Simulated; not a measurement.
# Band structure of Ba₂HN

```
CELL_PARAMETERS angstrom
2.01300 1.16221 6.83100
-2.01300 1.16221 6.83100
0.00000 -2.32441 6.83100
ATOMIC_POSITIONS crystal
Ba 0.24004 0.24004 0.24004
Ba 0.75996 0.75996 0.75996
H 0.00000 0.00000 0.00000
N 0.50000 0.50000 0.50000
```

Atoms are numbered in the order listed.

Conventional cell: a = 4.026 Å, b = 4.026 Å, c = 20.493 Å, α = 90.00°, β = 90.00°, γ = 120.00°. Ba (atom 1) has 3 N at 2.77 Å and 3 H at 3.01 Å as nearest neighbours. Around H (atom 3) lie 6 Ba at 3.01 Å. Around N (atom 4) lie 6 Ba at 2.77 Å.

The structure is an experimental refinement, used without relaxation.

No spin–orbit coupling, which matters for the heavy atoms here.

Computed with DFT, PBE, all-electron LAPW, scalar-relativistic.

Numerical set-up: a Γ-centred 9×9×9 k mesh, Fermi–Dirac smearing of 0.01 eV, basis error target 1 meV/atom, no spin polarisation.

Points in fractions of the reciprocal vectors of this cell: Γ (0, 0, 0), T (0.5, 0.5, 0.5), H2 (0.814, 0.186, 0.5), H0 (0.5, -0.186, 0.186), L (0.5, 0, 0), S0 (0.343, -0.343, 0), S2 (0.657, 0, 0.343), F (0.5, 0, 0.5). The path joins them by straight lines in the order Γ–T–H2–H0–L–Γ–S0–S2–F; legs that retrace an earlier one aren't tabulated. Energies are in eV from the top of the valence band.

(1) Metal or insulator at this level of theory?

(2) Tabulate bands 28 to 34, counted from the lowest band of the run, along the path.

## Answers

(1) An insulator or semiconductor: gap 1.09 eV, indirect from the line T (0.5, 0.5, 0.5)–H2 (0.814, 0.186, 0.5) to F (0.5, 0, 0.5).

(2) 
```
k (1/Å)  point  band 28  band 29  band 30  band 31  band 32  band 33  band 34
   0.00      Γ    -2.94    -1.50    -0.67    -0.67     3.14     3.28     3.56
   0.11           -2.96    -1.43    -0.67    -0.67     2.79     3.39     3.59
   0.23           -2.99    -1.23    -0.66    -0.66     2.28     3.40     3.65
   0.34           -3.01    -1.02    -0.65    -0.65     1.86     3.37     3.69
   0.46      T    -3.02    -0.92    -0.64    -0.64     1.68     3.36     3.70
   0.70           -2.87    -0.87    -0.71    -0.56     2.13     2.37     3.59
   0.95           -2.73    -0.67    -0.64    -0.29     1.77     2.30     3.26
   1.20           -2.68    -0.49    -0.47     0.00     1.78     1.93     3.48
   1.44     H2    -2.53    -0.46    -0.30    -0.16     1.90     2.24     3.38
   1.52           -2.51    -0.48    -0.27    -0.19     1.90     2.29     3.35
   1.60           -2.50    -0.49    -0.25    -0.21     1.91     2.31     3.36
   1.68           -2.51    -0.48    -0.27    -0.19     1.90     2.29     3.35
   1.76     H0    -2.53    -0.46    -0.30    -0.16     1.90     2.24     3.38
   1.91           -2.45    -0.47    -0.41    -0.17     1.96     2.52     2.91
   2.05           -2.45    -0.61    -0.44    -0.08     1.84     2.57     2.73
   2.20           -2.53    -0.72    -0.37    -0.03     1.53     2.52     3.00
   2.34      L    -2.58    -0.76    -0.34    -0.01     1.39     2.53     3.18
   2.57           -2.60    -0.74    -0.36    -0.27     1.61     2.60     3.32
   2.80           -2.80    -0.84    -0.46    -0.42     2.09     2.70     3.37
   3.03           -2.95    -1.26    -0.60    -0.50     2.67     3.21     3.46
   3.26      Γ    -2.94    -1.50    -0.67    -0.67     3.14     3.28     3.56
   3.53           -2.96    -1.17    -0.56    -0.45     2.56     3.25     3.32
   3.79           -2.71    -0.71    -0.44    -0.38     2.23     2.38     3.09
   4.06           -2.39    -0.64    -0.48    -0.28     2.10     2.60     2.74
   4.33     S0    -2.50    -0.49    -0.25    -0.21     1.91     2.31     3.36
   4.41           -2.50    -0.48    -0.27    -0.21     1.92     2.32     3.30
   4.48           -2.50    -0.47    -0.29    -0.21     1.92     2.33     3.26
   4.56           -2.50    -0.48    -0.27    -0.21     1.92     2.32     3.30
   4.64     S2    -2.50    -0.49    -0.25    -0.21     1.91     2.31     3.36
   4.76           -2.54    -0.66    -0.23    -0.16     1.67     2.30     3.60
   4.89           -2.50    -0.91    -0.26    -0.22     1.38     2.40     3.77
   5.01           -2.43    -1.13    -0.36    -0.28     1.17     2.50     3.92
   5.13      F    -2.40    -1.22    -0.42    -0.29     1.09     2.54     3.99
```

Run time: the run behind this (4 atoms in its input) took 22 s on one thread (processor not recorded). The program was a development build.
